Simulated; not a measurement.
Theory: DFT PBE, scalar-relativistic, plane waves, PAW. All cells share a 420 eV cutoff and Γ-centred k meshes spaced at most about 0.3 Å⁻¹ (about 0.25 or finer for metals, 2π included). No spin polarisation in the final relaxations.

These are static total energies at zero pressure.

Two forms of GeS were relaxed alike.

A.

```cif
data_structure
_symmetry_space_group_name_H-M 'Pnma'
_symmetry_Int_Tables_number 62
_cell_length_a 10.7740
_cell_length_b 3.6678
_cell_length_c 4.4513
_cell_angle_alpha 90.000
_cell_angle_beta 90.000
_cell_angle_gamma 90.000
_cell_volume 175.90
loop_
_atom_site_label
_atom_site_type_symbol
_atom_site_symmetry_multiplicity
_atom_site_Wyckoff_symbol
_atom_site_fract_x
_atom_site_fract_y
_atom_site_fract_z
_atom_site_occupancy
Ge1 Ge 4 c 0.12578 0.25000 0.63485 1
S1 S 4 c 0.84710 0.25000 0.00281 1
```

B.

```cif
data_structure
_symmetry_space_group_name_H-M 'R-3m:H'
_symmetry_Int_Tables_number 166
_cell_length_a 6.9590
_cell_length_b 6.9590
_cell_length_c 10.5531
_cell_angle_alpha 90.000
_cell_angle_beta 90.000
_cell_angle_gamma 120.000
_cell_volume 442.60
loop_
_atom_site_label
_atom_site_type_symbol
_atom_site_symmetry_multiplicity
_atom_site_Wyckoff_symbol
_atom_site_fract_x
_atom_site_fract_y
_atom_site_fract_z
_atom_site_occupancy
Ge1 Ge 3 a 0.00000 0.00000 0.00000 1
Ge2 Ge 6 c 0.33333 0.66667 0.96700 1
S1 S 9 d 0.16667 0.33333 0.83333 1
```

Task: Which form is favoured at zero pressure, and by what margin per atom?

Result: A is lower, by 229 meV/atom. A has the GeS type, space group Pnma (No. 62), 22.0 Å³/atom and a gap of 1.24 eV on its mesh; B has space group R-3m (No. 166), 24.6 Å³/atom and no gap. Counting S atoms around Ge (those within 1.25 times the shortest such distance or 1.15 times the sum of covalent radii; the shortest distance is added where it is long for a bond; a slash parts the counts of unlike sites), A has Ge 3 and B has Ge 3/6 from 2.7 Å. In A, around Ge lie 3 S at 2.46 Å; around S lie 3 Ge at 2.46 Å. In B, Ge on a site of symmetry -3m is surrounded by 6 S at 2.67 Å and 2 Ge at 3.17 Å; Ge on a site of symmetry 3m is surrounded by 3 S at 2.45 Å and 1 Ge at 3.17 Å; around S lie 2 Ge at 2.45 Å and 2 Ge at 2.67 Å. Origin: A is a cell as deposited in COD, relaxed; B was invented.

No dispersion correction is applied, so the spacing and binding between layers, chains or molecules are poorly described (Pnma), and this can change margins and order among such cells. Kohn–Sham gaps at this level usually fall short of measured ones. The zero gap of R-3m may come from the functional, which often closes small gaps. With atoms moved at random, Pnma came back. Other cells relaxed within their symmetry can be saddle points.

Of two of the runs behind this (PBE cell relaxation; inputs of 6 to 8 atoms), the shorter needed 9 s of wall time and the longer 17 s, on one thread of AMD EPYC 9R45 (Zen 5). Launch command: `dft run input.yaml --threads 1 --pin off --max-ram 2560MiB --backend cpu --events-out ev --progress --plain --runs-dir out`. The hosts were shared with other jobs. The program was a development build.
